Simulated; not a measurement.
## Cu on a mismatched substrate

Theory: DFT r2SCAN, scalar-relativistic, plane waves, PAW. Run with 500 eV cutoff, 24×24×6 k-mesh, Gaussian smearing of 0.10 eV, no spin polarisation.

Starting point, cell and atoms relaxed:

```xyz
4
Lattice="2.5293 0.0000 0.0000 -1.2647 2.1905 0.0000 0.0000 0.0000 8.2639" Properties=species:S:1:pos:R:3 pbc="T T T"
Cu    0.0000    0.0000    0.0000
Cu    0.0000    1.4603    2.0660
Cu    0.0000    0.0000    4.1320
Cu    1.2647    0.7302    6.1980
```

The a-b plane is strained alike in both directions, as on a substrate, while c and the atoms relax within the symmetry that the strain leaves. Stress is positive in compression; energies are free energies at the smearing used, per atom. In a metal the modulus and the response of c depend on the k mesh and the smearing, and in simple metals such as Al they can be off by tens of per cent.

| strain (%) | c (Å) | σ in plane (GPa) | ΔE (meV/atom) |
| --- | --- | --- | --- |
| -3.0 | 8.4355 | 11.67 | 22.91 |
| -1.5 | 8.3510 | 5.21 | 5.17 |
| +0.0 | 8.2639 | -0.16 | 0.00 |
| +1.5 | 8.1862 | -4.60 | 5.39 |

**Question.** Get the biaxial modulus twice, from the stresses and from the energies of the innermost pair.

**Answer.** From stress: M = −Δσ/Δε = (5.21 − (-4.60)) / 0.030 = 327 GPa. Two in-plane directions each store σε/2, so the energy density is Mε²: M = (mean ΔE)/(V ε²) = 5.28 meV / (11.446 Å³ × 0.015²) × 0.16022 GPa Å³/meV = 328 GPa. The two agree.

**Question.** How does c respond, and up to what thickness can a film with 1 % or 2 % misfit stay coherent on a thick substrate?

**Answer.** c answers with ε_c = −0.66 ε. In an isotropic solid that ratio is 2ν/(1 − ν), so ν = r/(2 + r) = 0.25. A film of thickness h stores Mε²h per area, 32.7 mJ/m² per nm at 1 %. The Matthews–Blakeslee balance for pure edge misfit dislocations, h = b/(8πf(1 + ν)) × (ln(h/b) + 1), with b taken as the in-plane vector a = 2.53 Å, solved by iteration, gives 2.7 nm at f = 1 % and 0.9 nm at 2 %. This is an isotropic estimate in which the moduli cancel; the real Burgers vector, glide system, anisotropy and slow kinetics can shift it by a factor of a few, mostly upward.

This form isn't the element's structure at ambient conditions.

The four close-packed layers follow the double-hexagonal ABAC stacking, so in-plane strain acts directly on the nearest-neighbour contacts within each layer. The interlayer contacts are inclined, and a change in c relieves only part of the load. c shrinks steadily from compression to tension, but far too little to conserve volume. The stress also rises more steeply on the compressive side, as expected when the repulsion between filled 3d shells grows faster than the cohesion from the delocalised s electrons.

The inferred ν of 0.25 is well below the usual value for polycrystalline copper. The likely cause is the isotropic conversion: copper is strongly anisotropic and stiff along the close-packed normal, so this number describes the response of one orientation and isn't a general Poisson ratio. The agreement between 327 and 328 GPa shows that stresses and energies are mutually consistent near the minimum. It doesn't show whether misfit strain favours this stacking over the face-centred cubic one.

Wall times with 4 atoms in the input, where recorded: r2SCAN single point, 94 s; r2SCAN cell relaxation (3 runs), 5.8 to 6.4 min each. They ran on one thread of AMD EPYC (Zen 3). Launch command: `dft run input.yaml --threads 1 --pin off --max-ram 2560MiB --backend cpu --events-out ev --progress --plain --runs-dir out`. Each time covers all that its run computed. The hosts were shared, and the program was a development build.
